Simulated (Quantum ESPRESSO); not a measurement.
# TlCl: dielectric tensor and Born charges under several settings

```xyz
2
Lattice="3.8340 0.0000 0.0000 0.0000 3.8340 0.0000 0.0000 0.0000 3.8340" Properties=species:S:1:pos:R:3 pbc="T T T"
Tl    0.0000    0.0000    0.0000
Cl    1.9170    1.9170    1.9170
```

All runs used Quantum ESPRESSO 7.5; k mesh 6 × 6 × 6, shifted; given cell; no spin polarisation; cutoff 844 eV; occupations smeared at first, fixed for the response.

```csv
level,potentials,pressure (GPa),ε∞ (diagonal),Born charge of atom 1 (e)
LDA,PseudoDojo 0.4.1 SR LDA standard,-3.2,5.55,2.05
PBE,PseudoDojo 0.4.1 SR PBE standard,1.2,5.27,2.02
PBEsol,PseudoDojo 0.4.1 SR PBEsol standard,?,?,?
WC,PseudoDojo 0.4.1 SR PBE standard,-1.5,5.49,2.04
BLYP,PseudoDojo 0.4.1 SR PBE standard,3.7,5.11,2.01
AM05,PseudoDojo 0.4.1 SR PBE standard,-0.3,5.36,2.04
```

Task: What stands in the row left open?

Result: Pressure -1.4 GPa; ε∞ 5.47; Born charge of atom 1 2.04 e.

Caveats: the potentials were made for another functional, which shifts forces and pressure (some runs); the cell is more than 3 GPa from zero pressure, which shifts response properties (some runs).

Cost: 6 timed runs behind this (inputs of 2 atoms) took 2.3 to 2.6 min of wall time each (median 2.4 min), on one thread of Intel Xeon at 2.5 GHz (Skylake/Cascade Lake). The hosts were shared, so the times are rough.
